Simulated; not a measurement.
Crystal: SrNbO3.

```xyz
5
Lattice="4.0697 0.0000 0.0000 0.0000 4.0697 0.0000 0.0000 0.0000 4.0697" Properties=species:S:1:pos:R:3 pbc="T T T"
Nb    0.0000    0.0000    0.0000
Sr    2.0348    2.0348    2.0348
O     2.0348    0.0000    0.0000
O     0.0000    0.0000    2.0348
O     0.0000    2.0348    0.0000
```

The cell comes from a database or a generator and needn't be the stable form of this composition.

Base run:

| Item | Value |
| --- | --- |
| Program | unnamed code |
| Functional | PBEsol |
| Potentials or basis | built-in PAW |
| Cutoff | 420 eV (not typed: the program's choice for these potentials) |
| k mesh | 7 × 7 × 7 |
| Occupations | fermi-dirac, width 0.05 eV |
| Spin | no spin polarisation |

Its results: band gap on the k mesh none (metal or under the smearing width); pressure -6.8 GPa.

Question: The run is repeated on the same cell with these changes: hubbard terms from none to Nb d U = 3 eV; hubbard projectors from none to ortho-atomic (the default). What comes out?

Answer: Band gap on the k mesh none (metal or under the smearing width); pressure -6.0 GPa.

Caveats: an odd number of electrons without spin polarisation forces a metal; a magnetic or distorted state may lie lower; the PAW data sets come from PBE, with cores solved anew for the run's functional, which leaves a small shift of forces and pressure; U without spin polarisation on a metal has little footing (some runs).

Of two timed runs behind this (inputs of 5 atoms), the shorter took 7.7 s of wall time and the longer 13 s, on 2 threads of Intel Xeon at 2.5 GHz (Skylake/Cascade Lake). Launch command: `dft run input.yaml --threads 2 --pin off --max-ram 5632MiB --backend cpu --events-out ev --progress --plain --runs-dir out`. The hosts were shared, and the program was a development build.
